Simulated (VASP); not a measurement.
## Cu2O (Cuprite): relaxation of cell and atoms with PBE

Cu2O (Cuprite):

```xyz
6
Lattice="4.2600 0.0000 0.0000 0.0000 4.2600 0.0000 0.0000 0.0000 4.2600" Properties=species:S:1:pos:R:3 pbc="T T T"
Cu    3.1950    1.0650    3.1950
Cu    3.1950    3.1950    1.0650
Cu    1.0650    3.1950    3.1950
Cu    1.0650    1.0650    1.0650
O     2.1300    2.1300    2.1300
O     0.0000    0.0000    0.0000
```

```json
{
  "Program": "VASP 6.6.1",
  "Task": "relaxation of cell and atoms",
  "Functional": "PBE",
  "Potentials or basis": "VASP PAW PBE potentials, release 54 (Cu, O)",
  "Cutoff": "580 eV",
  "k mesh": "6 × 6 × 6",
  "Occupations": "fermi-dirac, width 0.05 eV",
  "Spin": "no spin polarisation",
  "Further INCAR settings": "ALGO = Fast; EDIFF = 1e-06; IBRION = 2; EDIFFG = -0.005; NSW = 40; ISIF = 3"
}
```

```
Relaxed volume                         : 13.32 Å³/atom
Relaxed cell                           : a = 4.308 Å, b = 4.308 Å, c = 4.308 Å, α = 90.00°, β = 90.00°, γ = 90.00°
Space group after relaxing (to 0.05 Å) : Pn-3m (No. 224)
Energy gained by relaxing              : 5.4 meV/atom
Ionic steps                            : 8
Pressure after relaxing                : 0.0 GPa
Band gap on the k mesh                 : 0.47 eV, direct
```

The path:
| step | energy change (eV) | largest force (eV/Å) | pressure (GPa) | volume (Å³) |
| --- | --- | --- | --- | --- |
| 1 | 0.0000 | 0.0000 | 4.05 | 77.31 |
| 2 | -0.0277 | 0.0000 | -1.45 | 81.01 |
| 3 | -0.0323 | 0.0000 | 0.06 | 79.95 |
| 4 | -0.0323 | 0.0000 | -0.18 | 80.00 |
| 5 | -0.0322 | 0.0000 | 0.18 | 79.84 |
| 6 | -0.0323 | 0.0000 | -0.22 | 79.95 |
| 7 | -0.0323 | 0.0000 | 0.25 | 79.89 |
| 8 | -0.0323 | 0.0000 | 0.00 | 79.93 |

Final structure:
```xyz
6
Lattice="4.3075 0.0000 0.0000 0.0000 4.3075 0.0000 0.0000 0.0000 4.3075" Properties=species:S:1:pos:R:3 pbc="T T T"
Cu    3.2307    1.0769    3.2307
Cu    3.2307    3.2307    1.0769
Cu    1.0769    3.2307    3.2307
Cu    1.0769    1.0769    1.0769
O     2.1538    2.1538    2.1538
O     0.0000    4.3075    0.0000
```

Levels at points of the mesh, in eV from the valence-band top:
```
           k point  band 25  band 26  band 27  band 28  band 29  band 30  band 31  band 32
(0.00, 0.00, 0.00)    -1.50     0.00     0.00     0.00     0.47     1.36     1.36     7.75
(0.50, 0.00, 0.00)    -1.14    -1.14    -0.37    -0.37     2.19     2.19     4.26     4.26
(0.50, 0.50, 0.00)    -1.15    -1.15    -0.62    -0.62     1.91     1.91     3.79     3.79
(0.50, 0.50, 0.50)    -0.96    -0.54    -0.54    -0.54     2.51     2.51     2.51     4.78
```

It took 2.9 min on 1 thread of Intel(R) Xeon(R) Platinum 8559C (Emerald Rapids), with other jobs on the host, peak memory 0.22 GiB.

A k mesh can miss the band edges. Expect the measured gap to be larger: semilocal functionals such as PBE lack the derivative discontinuity.
